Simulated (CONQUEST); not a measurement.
Runs of CONQUEST 1.3 on AlIr. Symmetry: Pm-3m, No. 221, cubic system. Conventional cell: a = 2.995 Å, b = 2.995 Å, c = 2.995 Å, α = 90.00°, β = 90.00°, γ = 90.00°. Ir (site symmetry m-3m) is surrounded by 8 Al at 2.59 Å. Al (site symmetry m-3m) is surrounded by 8 Ir at 2.59 Å. The cell comes from a database or a generator and needn't be the stable form of this composition.

```tsv
task	level	potentials or basis	spin	fixed moment (μB)	cell	k mesh	smearing	other keys	gap on the mesh (eV)	pressure (GPa)	moment (μB)
single point	LDA-VWN	PseudoDojo NC LDA, SZP, grid cutoff 80 Ha	collinear, ferromagnetic start	1	as given	9 × 9 × 9	fermi-dirac 0.01 eV	General.NeutralAtom = F; SC.MaxPulay = 2	-	(a)	1.00
band structure	LDA-VWN	PseudoDojo NC LDA, SZP, grid cutoff 80 Ha	collinear, ferromagnetic start	1	as given	9 × 9 × 9	fermi-dirac 0.01 eV	General.NeutralAtom = F; SC.MaxPulay = 2	-	-	1.00
single point	AM05	PseudoDojo NC PBE, DZP, grid cutoff 80 Ha	off	-	atoms moved at random, drawn with an rms of 0.02 Å	6 × 6 × 6	fermi-dirac 0.027 eV	-	none	2.7	-
single point	PBEsol	PseudoDojo NC PBE, SZP, grid cutoff 80 Ha	off	-	volume scaled by 1.04	7 × 7 × 7	fermi-dirac 0.1 eV	-	none	-0.4	-
```

**Question.** Estimate the missing entries.

**Answer.** (a) 9.7.

Caveats: the basis of atomic orbitals isn't converged, which shifts pressures, moduli and gaps; the atomic basis is small (some runs); the total moment is fixed, so each spin has its own Fermi level (some runs); the potentials were made for another functional, which shifts forces and pressure (some runs).

A k mesh can miss the band edges, and the runs leave out spin-orbit coupling on Ir.

A gap of «none» marks a metal or a gap under the smearing width.

Runs at the PBE level aren't shown here.

Wall times: LDA-VWN band structure, 6.2 s; PBEsol single point, 23 s; AM05 single point, 36 s; LDA-VWN single point, 3.2 min. They ran on one thread of Intel Xeon Platinum 8488C (Sapphire Rapids). Launch command of the longest: `OMP_NUM_THREADS=1 Conquest`. Each time covers all that its run computed. The hosts were shared with other jobs, which can slow a run.
